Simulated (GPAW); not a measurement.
The system is Si.

```
CELL_PARAMETERS angstrom
0.00000 2.72185 2.72185
2.72185 0.00000 2.72185
2.72185 2.72185 0.00000
ATOMIC_POSITIONS crystal
Si 0.50000 0.50000 0.50000
Si 0.75000 0.75000 0.75000
```

```yaml
Program: GPAW 26.7.0
Task: relaxation of cell and atoms
Functional: BLYP
Potentials_or_basis: PAW data sets generated in the run's folder for this functional
Cutoff: 600 eV
Basis: pw
k_mesh: 8 × 8 × 8
Occupations: fermi-dirac, width 0.05 eV
Spin: no spin polarisation
```

At the start: pressure 4.4 GPa; volume 20.16 Å³/atom.

Problem. How do energy, volume and symmetry change on relaxing?

Solution. Over 4 steps the energy falls by 13.5 meV/atom and the volume is 21.19 Å³/atom (+5.1 %); space group Fd-3m (No. 227, to 0.05 Å).

The path:
| step | energy change (eV) | largest force (eV/Å) | pressure (GPa) | volume (Å³) |
| --- | --- | --- | --- | --- |
| 1 | 0.0000 | 0.0000 | 4.38 | 40.33 |
| 2 | -0.0114 | 0.0000 | 3.25 | 40.81 |
| 3 | -0.0269 | 0.0000 | 0.18 | 42.29 |
| 4 | -0.0269 | 0.0000 | 0.01 | 42.38 |

Final structure:
```xyz
2
Lattice="0.0000 2.7673 2.7673 2.7673 0.0000 2.7673 2.7673 2.7673 0.0000" Properties=species:S:1:pos:R:3 pbc="T T T"
Si    2.7673    2.7673    2.7673
Si    4.1509    4.1509    4.1509
```

Caveat: the real-space grid changes only in steps as the cell moves.

Time and hardware: the BLYP cell relaxation behind this (2 atoms in its input) took 32 s (wall time) on one thread of Arm Neoverse V1. The host was shared with other jobs.
